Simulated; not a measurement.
Wanted: the native input for a run.

- Task: single point
- Functional: PBE
- Potentials or basis: built-in PAW
- Cutoff: 420 eV (not typed: the program's choice for these potentials)
- k mesh: 10 × 10 × 5
- Occupations: fermi-dirac, width 0.05 eV
- Spin: no spin polarisation

Crystal: NbC.

```xyz
4
Lattice="3.1362 0.0000 0.0000 -1.5681 2.7160 0.0000 0.0000 0.0000 5.3662" Properties=species:S:1:pos:R:3 pbc="T T T"
Nb    0.0000    1.8107    1.3415
Nb    1.5681    0.9053    4.0246
C     0.0000    0.0000    2.6831
C     0.0000    0.0000    0.0000
```

The cell comes from a database or a generator and needn't be the stable form of this composition.

The input as run:

input.yaml

```yaml
crystal:
  lattice:
    - [3.1361738464, 0.0, 0.0]
    - [-1.5680869232, 2.7160062217, 0.0]
    - [0.0, 0.0, 5.366184]
  atoms:
    - { symbol: Nb, position: [0.3333333333, 0.6666666667, 0.25] }
    - { symbol: Nb, position: [0.6666666667, 0.3333333333, 0.75] }
    - { symbol: C, position: [0.0, 0.0, 0.5] }
    - { symbol: C, position: [0.0, 0.0, 0.0] }
hamiltonian:
  xc: pbe
  pseudopotentials: { kind: paw }
kpoints:
  mp_grid: { grid: [10, 10, 5] }
scf:
  occupations: { method: fermi_dirac, width: 0.05 }
output:
  forces: true
  stress: true
  eigenvalues: true
```

Potentials or basis: built-in PAW.

Launch:

```bash
$ dft run input.yaml --threads 2 --pin off --max-ram 5120MiB --backend cpu --events-out ev --progress --plain --runs-dir out
```

It gave:

```yaml
Pressure: -4.3 GPa
Band_gap_on_the_k_mesh: none (metal or under the smearing width)
```

It took 0.88 s on 2 threads of AMD EPYC 7B13 (Zen 3) (shared host), peak memory 0.39 GiB.
